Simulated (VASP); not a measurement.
Set up this calculation in VASP 6.6.1, as the native input.

```yaml
Task: single point
Functional: PBE
Dispersion: D3(BJ)
Potentials_or_basis: VASP PAW PBE potentials, release 64 (Cs_sv, H)
Cutoff: 520 eV
k_mesh: 8 × 8 × 8
Occupations: gaussian, width 0.02 eV
Spin: no spin polarisation
Dipole_correction: no
Further_INCAR_settings: ALGO = Normal; EDIFF = 1e-07; NBANDS = 12
```

The structure of CsH lies in POSCAR:

```
CsH
1.0
    0.0000000000      3.1579635561      3.1579635561
    3.1579635561      0.0000000000      3.1579635561
    3.1579635561      3.1579635561      0.0000000000
Cs H
1 1
Direct
    0.0000000000      0.0000000000      0.0000000000
    0.5000000000      0.5000000000      0.5000000000
```

The cell isn't the ideal one: relaxed again under DFT PBE+D3(BJ), scalar-relativistic, plane waves, PAW.

The input as run:

INCAR

```
SYSTEM = CsH
PREC = Accurate
ENCUT = 520
EDIFF = 1E-7
ISMEAR = 0
SIGMA = 0.02
LREAL = .False.
LASPH = .True.
NELM = 80
ALGO = Normal
ISIF = 2
LWAVE = .False.
LCHARG = .False.
GGA = PE
IVDW = 12
NBANDS = 12
```

KPOINTS

```
regular mesh
0
Gamma
  8 8 8
  0 0 0
```

Potentials or basis: VASP PAW PBE potentials, release 64 (Cs_sv, H).

The run is started by

```bash
$ cat potpaw_PBE.64/Cs_sv/POTCAR potpaw_PBE.64/H/POTCAR > POTCAR
$ mpirun -np 1 vasp_std > vasp.out
```

Results of the run:

* Pressure: 0.0 GPa
* Band gap on the k mesh: 2.28 eV, direct
* Dispersion energy per atom: -0.112 eV

Caveat: spin-orbit coupling is left out, which moves the levels of the heavy elements.

Wall time 11 s on 1 thread of Intel(R) Xeon(R) 6975P-C (Granite Rapids) (shared host), peak memory 0.22 GiB.
